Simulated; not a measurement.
Structure: a 4-atom cell of Ca₂AsI started from a crystallographic database, at its r2SCAN minimum. Space group R-3m (No. 166), trigonal; conventional cell a = 4.383 Å, c = 22.372 Å, 31.02 Å³ an atom. Ca has 3 As at 2.91 Å and 3 I at 3.41 Å; As has 6 Ca at 2.91 Å; I has 6 Ca at 3.41 Å.

```xyz
4
Lattice="2.1917 1.2654 7.4574 -2.1917 1.2654 7.4574 0.0000 -2.5308 7.4574" Properties=species:S:1:pos:R:3 pbc="T T T"
Ca    0.0000    0.0000    5.1711
Ca    0.0000    0.0000   17.2010
As    0.0000    0.0000   11.1860
I     0.0000    0.0000    0.0000
```

3 runs of the program on this cell differ in the functional (and in the settings that go with it). Levels are in eV from each run's valence top; v1 is the last filled band, c1 the first empty one.

Run A, mean stress -2.9 GPa (compression positive):

| point | v5 | v3 | v1 | c1 | c2 | c3 |
| --- | --- | --- | --- | --- | --- | --- |
| Γ | -2.38 | -0.53 | 0.00 | 1.98 | 2.91 | 2.91 |
| T | -2.34 | -1.64 | -0.17 | 2.32 | 3.17 | 3.17 |
| H₂ | -3.75 | -1.38 | -0.43 | 2.72 | 2.73 | 3.63 |
| L | -3.45 | -2.05 | -0.30 | 2.10 | 2.87 | 3.54 |

Run B, mean stress 0.0 GPa (compression positive):

| point | v5 | v3 | v1 | c1 | c2 | c3 |
| --- | --- | --- | --- | --- | --- | --- |
| Γ | -2.63 | -0.57 | 0.00 | 2.81 | 3.40 | 3.40 |
| T | -2.59 | -1.57 | -0.15 | 2.96 | 3.69 | 3.69 |
| H₂ | -3.99 | -1.39 | -0.47 | 3.22 | 3.24 | 4.19 |
| L | -3.69 | -2.03 | -0.31 | 2.56 | 3.40 | 4.12 |

Run C, mean stress +0.4 GPa (compression positive):

| point | v5 | v3 | v1 | c1 | c2 | c3 |
| --- | --- | --- | --- | --- | --- | --- |
| Γ | -2.41 | -0.54 | 0.00 | 2.20 | 3.01 | 3.01 |
| T | -2.38 | -1.60 | -0.16 | 2.50 | 3.27 | 3.27 |
| H₂ | -3.76 | -1.38 | -0.44 | 2.81 | 2.83 | 3.75 |
| L | -3.47 | -2.03 | -0.31 | 2.18 | 3.02 | 3.66 |

Q: Match the runs to LDA, PBE, r2SCAN.

A: A is LDA, B is r2SCAN, C is PBE. In order of the gap: LDA 1.46, PBE 1.54, r2SCAN 1.88 eV. The stress vanishes for r2SCAN, which relaxed the cell.

(Simulation; spin polarisation is off.)

Spin-orbit coupling is left out, which matters wherever the heavy atoms make up the band edges.

Wall time of the runs with 4 atoms in the input: LDA single point, 8.1 s; PBE band structure, 9.8 s; PBE relaxation, 12 s; r2SCAN single point, 13 s; r2SCAN relaxation, 26 s. They ran on 2 threads (processor not recorded). Launch command: `dft run input.yaml --threads 2 --pin off --max-ram 2211MiB --backend cpu --events-out ev --progress --plain --runs-dir out`. Each time covers all that its run computed. The program was a development build.
